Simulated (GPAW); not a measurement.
# ScGa3 (Pm-3m) in GPAW: further runs

The runs below take ScGa3 through single point, relaxation of cell and atoms, with PBE, PBEsol+D4, RPBE+D3(BJ).

All numbers are computed with GPAW 26.7.0; they aren't measurements. Logs are shortened: lines on timing, memory, paths and dates and some standing lists are left out, and cuts for length are marked. The log counts tension as positive stress, the text compression.

### Step 1. The structure

It takes space group Pm-3m (No. 221, cubic). Conventional cell: a = 4.095 Å, b = 4.095 Å, c = 4.095 Å, α = 90.00°, β = 90.00°, γ = 90.00°. Ga (site symmetry 4/mmm) is surrounded by 8 Ga at 2.90 Å and 4 Sc at 2.90 Å. Around Sc (site symmetry m-3m) lie 12 Ga at 2.90 Å.

### Step 2. Single point, PBE

run.py reads:

```python
from ase.dft.bandgap import bandgap
from ase.io import read, write
from ase.units import Bohr, GPa
from gpaw import GPAW, PW
from gpaw.elf import elf_from_dft_calculation

atoms = read('POSCAR')

calc = GPAW(mode=PW(600),
            xc='PBE',
            kpts={'size': (7, 7, 7), 'gamma': True},
            occupations={'name': 'methfessel-paxton', 'order': 0, 'width': 0.011},
            nbands=22,
            convergence={'density': 1e-05, 'energy': 1e-05},
            maxiter=150,
            txt='gpaw.txt')
atoms.calc = calc
energy = atoms.get_potential_energy()
forces = atoms.get_forces()
stress = atoms.get_stress()
calc.write('gs.gpw')
write('result.traj', atoms)
print(f'Energy: {energy:.6f} eV')
print('Forces (eV/A):')
print(forces.round(4))
print('Stress (GPa):', (stress / GPa).round(3))
print('Fermi level:', round(calc.get_fermi_level(), 4), 'eV')
print(f'Gap: {bandgap(calc)[0]:.4f} eV, direct: {bandgap(calc, direct=True)[0]:.4f} eV')

# fields on the real-space grid
write('density.cube', atoms, data=calc.get_pseudo_density() * Bohr**3)
write('potential.cube', atoms, data=calc.get_electrostatic_potential())
write('elf.cube', atoms, data=elf_from_dft_calculation(calc).data)
```

POSCAR reads:

```
ScGa3
1.0
    4.0950000000      0.0000000000      0.0000000000
    0.0000000000      4.0950000000      0.0000000000
    0.0000000000      0.0000000000      4.0950000000
Ga Sc
3 1
Direct
    0.5000000000      0.5000000000      0.0000000000
    0.5000000000      0.0000000000      0.5000000000
    0.0000000000      0.5000000000      0.5000000000
    0.0000000000      0.0000000000      0.0000000000
```

Potentials or basis: GPAW PAW data sets (gpaw-data 1.2.1), pw.

Run with:

```bash
OMP_NUM_THREADS=1 python run.py
```

gpaw.txt:

```text
__  _  _
 | _ |_)|_||  |
 |__||  | ||/\| - 26.7.0

Input parameters:
  mode=PW(ecut=600.0),
  convergence={'density': 1e-05, 'energy': 1e-05},
  kpts=MonkhorstPack(size=(7, 7, 7), gamma=True),
  maxiter=150,
  nbands=22,
  occupations=Occupations(name='methfessel-paxton', order=0, width=0.011),
  xc=XC(name='PBE')

Diagonalizing LCAO Hamiltonian
Converting LCAO to pw mode
    .---------.
   /|         |
  / |         |
 *  |         |
 |Ga|         |
 |  .---------.
 | /  Ga     /
 |/    Ga   /
 Sc--------*

Atoms  # Å, Bohr magnetons
|   | symbol |        x |        y |        z |    initial magnetic moments |
|---|--------|----------|----------|----------|-----------------------------|
| 0 |     Ga | 2.047500 | 2.047500 | 0.000000 | ( 0.0000,  0.0000,  0.0000) |
| 1 |     Ga | 2.047500 | 0.000000 | 2.047500 | ( 0.0000,  0.0000,  0.0000) |
| 2 |     Ga | 0.000000 | 2.047500 | 2.047500 | ( 0.0000,  0.0000,  0.0000) |
| 3 |     Sc | 0.000000 | 0.000000 | 0.000000 | ( 0.0000,  0.0000,  0.0000) |

Unit cell  # Å
| periodic |        x |        y |        z |  lengths |    angles |
|----------|----------|----------|----------|----------|-----------|
|      yes | 4.095000 | 0.000000 | 0.000000 | 4.095000 | 90.000000 |
|      yes | 0.000000 | 4.095000 | 0.000000 | 4.095000 | 90.000000 |
|      yes | 0.000000 | 0.000000 | 4.095000 | 4.095000 | 90.000000 |

Number of symmetries: 48
Symmetry operations  # r_c * U_cc + t_c -> r_c
|    | kind |            matrix            |
|----|------|------------------------------|
|  0 |  E   |  1, 0, 0,  0, 1, 0,  0, 0, 1 |
|  1 |  σ   |  1, 0, 0,  0, 1, 0,  0, 0,-1 |
|  2 |  σ   |  1, 0, 0,  0, 0, 1,  0, 1, 0 |
|  3 |  C4  |  1, 0, 0,  0, 0, 1,  0,-1, 0 |
|  4 |  C4  |  1, 0, 0,  0, 0,-1,  0, 1, 0 |
|  5 |  σ   |  1, 0, 0,  0, 0,-1,  0,-1, 0 |
|  6 |  σ   |  1, 0, 0,  0,-1, 0,  0, 0, 1 |
|  7 |  C2  |  1, 0, 0,  0,-1, 0,  0, 0,-1 |
|  8 |  σ   |  0, 1, 0,  1, 0, 0,  0, 0, 1 |
|  9 |  C2  |  0, 1, 0,  1, 0, 0,  0, 0,-1 |
| 10 |  C3  |  0, 1, 0,  0, 0, 1,  1, 0, 0 |
| 11 |  S6  |  0, 1, 0,  0, 0, 1, -1, 0, 0 |
| 12 |  S6  |  0, 1, 0,  0, 0,-1,  1, 0, 0 |
| 13 |  C3  |  0, 1, 0,  0, 0,-1, -1, 0, 0 |
| 14 |  C4  |  0, 1, 0, -1, 0, 0,  0, 0, 1 |
| 15 |  S4  |  0, 1, 0, -1, 0, 0,  0, 0,-1 |
| 16 |  C3  |  0, 0, 1,  1, 0, 0,  0, 1, 0 |
| 17 |  S6  |  0, 0, 1,  1, 0, 0,  0,-1, 0 |
| 18 |  σ   |  0, 0, 1,  0, 1, 0,  1, 0, 0 |
| 19 |  C4  |  0, 0, 1,  0, 1, 0, -1, 0, 0 |
| 20 |  C2  |  0, 0, 1,  0,-1, 0,  1, 0, 0 |
| 21 |  S4  |  0, 0, 1,  0,-1, 0, -1, 0, 0 |
| 22 |  S6  |  0, 0, 1, -1, 0, 0,  0, 1, 0 |
| 23 |  C3  |  0, 0, 1, -1, 0, 0,  0,-1, 0 |
| 24 |  S6  |  0, 0,-1,  1, 0, 0,  0, 1, 0 |
| 25 |  C3  |  0, 0,-1,  1, 0, 0,  0,-1, 0 |
| 26 |  C4  |  0, 0,-1,  0, 1, 0,  1, 0, 0 |
| 27 |  σ   |  0, 0,-1,  0, 1, 0, -1, 0, 0 |
| 28 |  S4  |  0, 0,-1,  0,-1, 0,  1, 0, 0 |
| 29 |  C2  |  0, 0,-1,  0,-1, 0, -1, 0, 0 |
| 30 |  C3  |  0, 0,-1, -1, 0, 0,  0, 1, 0 |
| 31 |  S6  |  0, 0,-1, -1, 0, 0,  0,-1, 0 |
| 32 |  C4  |  0,-1, 0,  1, 0, 0,  0, 0, 1 |
| 33 |  S4  |  0,-1, 0,  1, 0, 0,  0, 0,-1 |
| 34 |  S6  |  0,-1, 0,  0, 0, 1,  1, 0, 0 |
| 35 |  C3  |  0,-1, 0,  0, 0, 1, -1, 0, 0 |
| 36 |  C3  |  0,-1, 0,  0, 0,-1,  1, 0, 0 |
| 37 |  S6  |  0,-1, 0,  0, 0,-1, -1, 0, 0 |
| 38 |  σ   |  0,-1, 0, -1, 0, 0,  0, 0, 1 |
| 39 |  C2  |  0,-1, 0, -1, 0, 0,  0, 0,-1 |
| 40 |  σ   | -1, 0, 0,  0, 1, 0,  0, 0, 1 |
| 41 |  C2  | -1, 0, 0,  0, 1, 0,  0, 0,-1 |
| 42 |  C2  | -1, 0, 0,  0, 0, 1,  0, 1, 0 |
| 43 |  S4  | -1, 0, 0,  0, 0, 1,  0,-1, 0 |
| 44 |  S4  | -1, 0, 0,  0, 0,-1,  0, 1, 0 |
| 45 |  C2  | -1, 0, 0,  0, 0,-1,  0,-1, 0 |
| 46 |  C2  | -1, 0, 0,  0,-1, 0,  0, 0, 1 |
| 47 |  i   | -1, 0, 0,  0,-1, 0,  0, 0,-1 |

BZ-sampling:
  Number of BZ points: 343
  Number of IBZ points: 20

  Monkhorst-Pack size: [7, 7, 7]
  Monkhorst-Pack shift: [0, 0, 0]

K-points  # in reciprocal-cell coordinates
|     |                                coordinates |     weight |
|-----|--------------------------------------------|------------|
|   0 | (  0.00000000,   0.00000000,   0.00000000) | 0.00291545 |
|   1 | (  0.14285714,   0.00000000,   0.00000000) | 0.01749271 |
|   2 | (  0.14285714,   0.14285714,   0.00000000) | 0.03498542 |
|   3 | (  0.14285714,   0.14285714,   0.14285714) | 0.02332362 |
|   4 | (  0.28571429,   0.00000000,   0.00000000) | 0.01749271 |
|   5 | (  0.28571429,   0.14285714,   0.00000000) | 0.06997085 |
|   6 | (  0.28571429,   0.14285714,   0.14285714) | 0.06997085 |
|   7 | (  0.28571429,   0.28571429,   0.00000000) | 0.03498542 |
|   8 | (  0.28571429,   0.28571429,   0.14285714) | 0.06997085 |
|   9 | (  0.28571429,   0.28571429,   0.28571429) | 0.02332362 |
| ... |                                            |            |
|  19 | (  0.42857143,   0.42857143,   0.42857143) | 0.02332362 |

Plane wave coefficients: 2308
Cutoff: 600.0 eV

Spin-components: 1 (collinear spins)
Bands:           22
Projectors:      21
Spin-degeneracy: 2
Datatype:        complex128

Parallelization:
  kpt:    1
  domain: 1
  band:   1

Density:
  Valence electrons: 20.0
  Components: 1
  Grid points: [24 24 24]
  Charge: 0.0  # |e|

Potential:
  Grid points: [24 24 24]

species:
  Ga:
    name:    Gallium
    Z:       31.0
    valence: 3
    core:    28
    charge:  0.0  # [|e|]
    compensation charges:
      type: gauss
      rc: 0.37  # [Å]
      lmax: 2
    cutoffs:
      filter: 2.06  # [Å]
      core: 4.17  # [Å]
    projectors
    | kind |    occ | energy [eV] | rcut [Å] |
    |------|--------|-------------|----------|
    |   4s |  2.000 |      -8.945 |    1.164 |
    |   4p |  1.000 |      -2.580 |    1.164 |
    |    s |        |      18.266 |    1.164 |
    |    p |        |      24.631 |    1.164 |
    |    d |        |       0.000 |    1.164 |

    Using partial waves for Ga as LCAO basis

  Sc:
    name:    Scandium
    Z:       21.0
    valence: 11
    core:    10
    charge:  0.0  # [|e|]
    compensation charges:
      type: gauss
      rc: 0.39  # [Å]
      lmax: 2
    cutoffs:
      filter: 2.14  # [Å]
      core: 1.08  # [Å]
    projectors
    | kind |    occ | energy [eV] | rcut [Å] |
    |------|--------|-------------|----------|
    |   3s |  2.000 |     -55.031 |    1.228 |
    |   4s |  2.000 |      -4.183 |    1.228 |
    |   3p |  6.000 |     -33.625 |    1.281 |
    |   4p |  0.000 |      -1.467 |    1.281 |
    |   3d |  1.000 |      -3.233 |    1.196 |
    |    d |        |      23.979 |    1.196 |

    Using partial waves for Sc as LCAO basis

Reference energy: -179442.897707  # eV

eigensolver:
  PPCG
  Converge bands: occupied
  niter=2

density mixing:
  MSR1-Mixer
  Pratt-step length: 0.05
  Maximum mixing coefficient: 0.75
  Old densities: 10
  SVD Regularization: 0.005
  Good broyden scale: 1.0
  Trust region scale: 1.0
  Backstep threshold: 4.0
  History deletion threshold: 6.0
  Fourier metric: weight=20.0, sigma=0.015

occupation numbers:
  Methfessel-Paxton:
    width: 0.0110  # eV
    order: 0

poisson solver:
  ecut: 4800.0  # eV

xc functional:
  name: PBE with 2 nearest neighbor stencil

convergence criteria:
- Maximum integral of absolute [dens]ity change: 1e-05 electrons / valence electron
- Maximum [total energy] change in last 3 cyles: 1e-05 eV / valence electron
- Maximum integral of absolute [eigenst]ate change: 4e-08 eV^2 / valence electron
maximum number of iterations: 150

SCF iterations
|iter     | |      energy | eigst |  dens |
|---------|-|-------------|-------|-------|
|iter:   1| |  -15.528813 | +0.19 |       |
|iter:   2| |  -15.503414 | -1.49 | -1.14 |
|iter:   3| |  -15.380583 | -1.64 | -1.18 |
|iter:   4| |  -15.390918 | -2.25 | -1.69 |
|iter:   5| |  -15.369379 | -2.79 | -1.82 |
|iter:   6| |  -15.371624 | -3.62 | -2.28 |
|iter:   7| |  -15.368789 | -3.75 | -2.12 |
|iter:   8| |  -15.368729 | -5.24 | -3.04 |
|iter:   9| |  -15.368727c| -6.40 | -3.64 |
|iter:  10| |  -15.368729c| -7.14 | -4.17 |
|iter:  11| |  -15.368730c| -7.83c| -4.87 |
|iter:  12| |  -15.368730c| -8.51c| -5.71c|

Converged in 12 steps
Energy contributions relative to reference atoms: (reference = -179442.897707)

Energy contributions:
  Kinetic:          33.805359
  Coulomb:         -25.645125
  Zero:              0.194592
  External:          0.000000
  Xc:              -23.723164
  Entropy:          -0.000785
  Spinorbit:         0.000000
  ----------------------------
  Free energy:     -15.369122
  Extrapolated:    -15.368730

dipole moment: (-21.418808, -21.418808, -21.418808)  # |e|*Ang

Fermi level: 7.678
Eigenvalues  # (at kpt = [0.000, 0.000, 0.000])
| band index |      eig [eV] | occ [0-2] |
|------------|---------------|-----------|
|          0 |       -41.626 |     2.000 |
|        ... |               |           |
|          2 |       -20.308 |     2.000 |
|          3 |       -20.308 |     2.000 |
|          4 |        -3.236 |     2.000 |
|          5 |         4.504 |     2.000 |
|          6 |         4.504 |     2.000 |
|          7 |         5.743 |     2.000 |
[... 8 lines left out ...]
|         16 |        12.698 |     0.000 |
|         17 |        12.698 |     0.000 |
|        ... |               |           |
|         21 |        15.948 |     0.000 |

No gap
No difference between direct/indirect transitions

Forces  # eV/Ang
|        x |       y |       z |
|----------|---------|---------|
|  0.00000 | 0.00000 | 0.00000 |  # Ga   0
|  0.00000 | 0.00000 | 0.00000 |  # Ga   1
|  0.00000 | 0.00000 | 0.00000 |  # Ga   2
| -0.00000 | 0.00000 | 0.00000 |  # Sc   3

Stress tensor  # eV/Ang^3
|         x |         y |         z |
|-----------|-----------|-----------|
| -0.006509 | -0.000000 |  0.000000 |
| -0.000000 | -0.006509 |  0.000000 |
|  0.000000 |  0.000000 | -0.006509 |

# Writing to gs.gpw (mode='')
```

Wall time 23 s (1 thread of Arm Neoverse V1, shared host); peak memory 0.16 GiB.

What came out:

```
Free energy            : -15.3691 eV
Pressure               : 1.0 GPa
Band gap on the k mesh : none (metal or under the smearing width)
```

### Step 3. Relaxation of cell and atoms, PBE

run.py reads:

```python
from ase.filters import FrechetCellFilter
from ase.io import read, write
from ase.optimize import BFGS
from gpaw import GPAW, PW

atoms = read('POSCAR')

calc = GPAW(mode=PW(600),
            xc='PBE',
            kpts={'size': (7, 7, 7), 'gamma': True},
            occupations={'name': 'fermi-dirac', 'width': 0.05},
            nbands=22,
            convergence={'density': 1e-05, 'forces': 0.0001},
            maxiter=150,
            txt='gpaw.txt')
atoms.calc = calc
opt = BFGS(FrechetCellFilter(atoms), trajectory='relax.traj', logfile='-')
done = opt.run(fmax=0.05, steps=100)
calc.write('gs.gpw')
write('result.traj', atoms)
print('Converged:', done)
print('Cell:', atoms.cell.cellpar().round(4))
print('Volume:', round(atoms.get_volume(), 4))
print(atoms.get_scaled_positions().round(5))
```

POSCAR is that of step 2.

Potentials or basis: GPAW PAW data sets (gpaw-data 1.2.1), pw.

Run with:

```bash
OMP_NUM_THREADS=1 python run.py
```

Wall time 51 s (1 thread of Arm Neoverse V1, shared host); peak memory 0.22 GiB.

Results (log left out):

```
Free energy                            : -15.3948 eV
Relaxed volume                         : 17.52 Å³/atom
Relaxed cell                           : a = 4.123 Å, b = 4.123 Å, c = 4.123 Å, α = 90.00°, β = 90.00°, γ = 90.00°
Space group after relaxing (to 0.05 Å) : Pm-3m (No. 221)
Energy gained by relaxing              : 1.5 meV/atom
Ionic steps                            : 3
Pressure after relaxing                : 0.0 GPa
Band gap on the k mesh                 : none (metal or under the smearing width)
```

The path:
| step | energy change (eV) | largest force (eV/Å) | pressure (GPa) | volume (Å³) |
| --- | --- | --- | --- | --- |
| 1 | 0.0000 | 0.0000 | 1.46 | 68.67 |
| 2 | -0.0010 | 0.0000 | 1.34 | 68.78 |
| 3 | -0.0062 | 0.0000 | 0.04 | 70.08 |

Final structure:
```cif
data_structure
_symmetry_space_group_name_H-M 'P 1'
_symmetry_Int_Tables_number 1
_cell_length_a 4.1228
_cell_length_b 4.1228
_cell_length_c 4.1228
_cell_angle_alpha 90.000
_cell_angle_beta 90.000
_cell_angle_gamma 90.000
_cell_volume 70.08
loop_
_atom_site_label
_atom_site_type_symbol
_atom_site_fract_x
_atom_site_fract_y
_atom_site_fract_z
_atom_site_occupancy
Ga1 Ga 0.50000 0.50000 0.00000 1
Ga2 Ga 0.50000 0.00000 0.50000 1
Ga3 Ga 0.00000 0.50000 0.50000 1
Sc1 Sc 0.00000 0.00000 0.00000 1
```

Levels at points of the mesh, in eV from the Fermi level:
```tsv
k point	band 8	band 9	band 10	band 11	band 12	band 13
(0.00, 0.00, 0.00)	-1.87	-1.87	-1.87	1.71	1.71	1.71
```

Caveat: the real-space grid changes only in steps as the cell moves. Zero-point motion and thermal expansion aren't in these numbers.

### Step 4. Single point, PBE

run.py reads:

```python
from ase.dft.bandgap import bandgap
from ase.io import read, write
from ase.units import GPa
from gpaw import GPAW, PW

atoms = read('POSCAR')

calc = GPAW(mode=PW(600),
            xc='PBE',
            kpts={'size': (7, 7, 7), 'gamma': True},
            occupations={'name': 'methfessel-paxton', 'order': 0, 'width': 0.026000000000000002},
            nbands=22,
            convergence={'density': 1e-05, 'energy': 1e-05},
            maxiter=150,
            txt='gpaw.txt')
atoms.calc = calc
energy = atoms.get_potential_energy()
forces = atoms.get_forces()
stress = atoms.get_stress()
calc.write('gs.gpw')
write('result.traj', atoms)
print(f'Energy: {energy:.6f} eV')
print('Forces (eV/A):')
print(forces.round(4))
print('Stress (GPa):', (stress / GPa).round(3))
print('Fermi level:', round(calc.get_fermi_level(), 4), 'eV')
print(f'Gap: {bandgap(calc)[0]:.4f} eV, direct: {bandgap(calc, direct=True)[0]:.4f} eV')
```

POSCAR is that of step 3.

Run with:

```bash
OMP_NUM_THREADS=1 python run.py
```

Run time: 20 s. Hardware: 1 thread of Arm Neoverse V1, shared host; peak memory 0.17 GiB.

It converged, with:

* Free energy: -15.3708 eV
* Pressure: 1.2 GPa
* Band gap on the k mesh: none (metal or under the smearing width)

Levels at points of the mesh, in eV from the Fermi level:
| k point | band 6 | band 7 | band 8 | band 9 | band 10 | band 11 | band 12 | band 13 | band 14 | band 15 |
| --- | --- | --- | --- | --- | --- | --- | --- | --- | --- | --- |
| (0.00, 0.00, 0.00) | -3.17 | -3.17 | -1.93 | -1.93 | -1.93 | 1.74 | 1.74 | 1.74 | 3.07 | 3.55 |

### Step 5. Relaxation of cell and atoms, PBEsol+D4

run.py reads:

```python
from ase.calculators.mixing import SumCalculator
from ase.filters import FrechetCellFilter
from ase.io import read, write
from ase.optimize import FIRE
from dftd4.ase import DFTD4
from gpaw import GPAW, PW, setup_paths

setup_paths.insert(0, '.')

atoms = read('ScGa3.xyz')

calc = GPAW(mode=PW(600),
            xc='PBEsol',
            kpts={'size': (7, 7, 7), 'gamma': True},
            occupations={'name': 'fermi-dirac', 'width': 0.05},
            nbands=22,
            convergence={'density': 1e-05, 'forces': 0.0001},
            maxiter=150,
            txt='gpaw.txt')
atoms.calc = SumCalculator([calc, DFTD4(method='pbesol')])
opt = FIRE(FrechetCellFilter(atoms), trajectory='relax.traj', logfile='-')
done = opt.run(fmax=0.02, steps=100)
calc.write('gs.gpw')
write('result.traj', atoms)
print('Converged:', done)
print('Cell:', atoms.cell.cellpar().round(4))
print('Volume:', round(atoms.get_volume(), 4))
print(atoms.get_scaled_positions().round(5))
```

ScGa3.xyz reads:

```xyz
4
Lattice="4.0950000000 0.0000000000 0.0000000000 0.0000000000 4.0950000000 0.0000000000 0.0000000000 0.0000000000 4.0950000000" Properties=species:S:1:pos:R:3 pbc="T T T"
Ga     2.0475000000      2.0475000000      0.0000000000
Ga     2.0475000000      0.0000000000      2.0475000000
Ga     0.0000000000      2.0475000000      2.0475000000
Sc     0.0000000000      0.0000000000      0.0000000000
```

Potentials or basis: PAW data sets generated in the run's folder for this functional, pw.

Run with:

```bash
gpaw-setup -f PBEsol Ga Sc
OMP_NUM_THREADS=1 python run.py
```

Wall time 4 min (1 thread of Arm Neoverse V1, shared host); peak memory 0.31 GiB.

Results (log left out):

| Item | Value |
| --- | --- |
| Free energy | -18.4280 eV |
| Relaxed volume | 16.09 Å³/atom |
| Relaxed cell | a = 4.008 Å, b = 4.008 Å, c = 4.008 Å, α = 90.00°, β = 90.00°, γ = 90.00° |
| Space group after relaxing (to 0.05 Å) | Pm-3m (No. 221) |
| Energy gained by relaxing | 17.8 meV/atom |
| Ionic steps | 15 |
| Pressure after relaxing | 0.2 GPa |
| Band gap on the k mesh | none (metal or under the smearing width) |
| Dispersion energy per atom | -0.295 eV |

Step by step:
| step | energy change (eV) | largest force (eV/Å) | pressure (GPa) | volume (Å³) |
| --- | --- | --- | --- | --- |
| 1 | 0.0000 | 0.0000 | -4.84 | 68.67 |
| 2 | -0.0080 | 0.0000 | -4.60 | 68.40 |
| 3 | -0.0224 | 0.0000 | -4.10 | 67.89 |
| 4 | -0.0400 | 0.0000 | -3.35 | 67.15 |
| 5 | -0.0567 | 0.0000 | -2.34 | 66.26 |
| 6 | -0.0681 | 0.0000 | -1.07 | 65.25 |
| 7 | -0.0711 | 0.0000 | 0.38 | 64.21 |
| 8 | -0.0711 | 0.0000 | 0.37 | 64.21 |
| 9 | -0.0711 | 0.0000 | 0.36 | 64.22 |
| 10 | -0.0711 | 0.0000 | 0.34 | 64.24 |
| 11 | -0.0711 | 0.0000 | 0.32 | 64.25 |
| 12 | -0.0712 | 0.0000 | 0.28 | 64.28 |
| 13 | -0.0712 | 0.0000 | 0.25 | 64.30 |
| 14 | -0.0712 | 0.0000 | 0.21 | 64.33 |
| 15 | -0.0712 | 0.0000 | 0.16 | 64.36 |

Final structure:
```yaml
crystal:
  lattice:
    - [4.00754, 0.00000, 0.00000]
    - [0.00000, 4.00754, 0.00000]
    - [0.00000, 0.00000, 4.00754]
  atoms:
    - { symbol: Ga, position: [0.50000, 0.50000, 0.00000] }
    - { symbol: Ga, position: [0.50000, 0.00000, 0.50000] }
    - { symbol: Ga, position: [0.00000, 0.50000, 0.50000] }
    - { symbol: Sc, position: [0.00000, 0.00000, 0.00000] }
```

Levels at points of the mesh, in eV from the Fermi level:
```
           k point  band 8  band 9  band 10  band 11  band 12  band 13
(0.00, 0.00, 0.00)   -2.07   -2.07    -2.07     1.86     1.86     1.86
```

Caveat: the real-space grid changes only in steps as the cell moves; pairwise dispersion overbinds metals, which lowers pressure and volume.

(Continued in part 2 of 2.)
